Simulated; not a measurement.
Set up this calculation, as the native input.

- Task: phonons
- Functional: LDA
- Potentials or basis: built-in PAW
- Cutoff: 420 eV (not typed: the program's choice for these potentials)
- k mesh: 6 × 6 × 6
- Occupations: fixed
- Spin: no spin polarisation

Crystal: ScF3.

```xyz
4
Lattice="4.0125 0.0000 0.0000 0.0000 4.0125 0.0000 0.0000 0.0000 4.0125" Properties=species:S:1:pos:R:3 pbc="T T T"
Sc    0.0000    0.0000    0.0000
F     0.0000    0.0000    2.0062
F     0.0000    2.0062    0.0000
F     2.0062    0.0000    0.0000
```

One way to write it, as run:

input.yaml

```yaml
crystal:
  lattice:
    - [4.01245, 0.0, 0.0]
    - [0.0, 4.01245, 0.0]
    - [0.0, 0.0, 4.01245]
  atoms:
    - { symbol: Sc, position: [0.0, 0.0, 0.0] }
    - { symbol: F, position: [0.0, 0.0, 0.5] }
    - { symbol: F, position: [0.0, 0.5, 0.0] }
    - { symbol: F, position: [0.5, 0.0, 0.0] }
hamiltonian:
  xc: lda
  pseudopotentials: { kind: paw }
kpoints:
  mp_grid: { grid: [6, 6, 6] }
scf:
  occupations: { method: fixed }
phonons:
  method: dfpt
  dielectric: true
  rigid_motions: translations
```

Potentials or basis: built-in PAW.

Run with:

```bash
$ dft run input.yaml --threads 2 --pin off --max-ram 5120MiB --backend cpu --events-out ev --progress --plain --runs-dir out
```

It gave:

| Item | Value |
| --- | --- |
| Band gap on the k mesh | 6.21 eV, indirect (least direct gap 6.75 eV) |
| Electronic dielectric tensor (diagonal) | 2.27 |
| Born charges (mean of the diagonal) | Sc +3.97; F -1.32 e |
| Highest phonon frequency at Γ, LO-TO splitting left out | 442 cm⁻¹ |
| Static dielectric tensor (diagonal) | 8.10 |

Wall time 32 s on 2 threads of Arm Neoverse V1, on a shared host, peak memory 0.65 GiB.
